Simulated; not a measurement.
MnRh (Pm-3m); start Mn1↑ Mn2↓.

```xyz
4
Lattice="3.0440 0.0000 0.0000 0.0000 3.0440 0.0000 0.0000 0.0000 6.0880" Properties=species:S:1:pos:R:3 pbc="T T T"
Mn    0.0000    0.0000    0.0000
Mn    0.0000    0.0000    3.0440
Rh    1.5220    1.5220    1.5220
Rh    1.5220    1.5220    4.5660
```

Geometry: a structure as deposited in COD, repeated to hold the magnetic orders; nothing is relaxed.

Functional, mesh and filling: PBE, 12×12×6 k mesh, Fermi–Dirac smearing of 0.05 eV. LAPW is all-electron LAPW. Site moments are integrated in spheres about the atoms. Start moments (μB): Mn1 4, Mn2 -4.

The self-consistent cycle went as follows.

| iteration | Harris–Foulkes energy less the last (meV) | density residual (eV) | M (μB) | ∫|m| (μB) |
| --- | --- | --- | --- | --- |
| 1 | -2450.630 | 8.0e+00 | 0.0000 | 6.7086 |
| 2 | -4373.402 | 1.0e+01 | 0.0000 | 6.8601 |
| 3 | 51.673 | 3.7e-02 | 0.0000 | 7.5235 |
| 4 | 5.601 | 1.5e-02 | 0.0000 | 7.6432 |
| 5 | -0.762 | 5.5e-03 | 0.0000 | 7.6819 |
| 6 | -1.660 | 1.1e-02 | 0.0000 | 7.6792 |
| 7 | 0.692 | 2.0e-03 | 0.0000 | 7.6903 |
| 8 | 0.353 | 1.3e-03 | 0.0000 | 7.6939 |
| 9 | 0.050 | 4.4e-04 | 0.0000 | 7.7015 |
| 10 | 0.000 | 1.4e-05 | 0.0000 | 7.7089 |
| 11 | 0.000 | 1.3e-06 | 0.0000 | 7.7091 |
| 12 | 0.000 | 5.6e-08 | 0.0000 | 7.7092 |
| 13 | 0.000 | 4.5e-08 | 0.0000 | 7.7091 |

Site moments (μB): Mn1 3.63, Mn2 -3.63, Rh3 0.00, Rh4 0.00. Cell moment 0.00 μB.

The runs typed with the search for lower states off end where their start leads. None of this fixes the real material's magnetic order: only patterns that fit the cell were computed, at zero temperature, with a functional that can overstate moments.

The run behind this (4 atoms in its input) needed 65 s of wall time on 2 threads of Arm Neoverse V2, with a peak memory of 1.6 GiB. Launch command: `dft run input.yaml --threads 2 --pin off --max-ram 6144MiB --backend cpu --events-out ev --progress --plain --runs-dir out`. The host was shared, and the program was a development build.
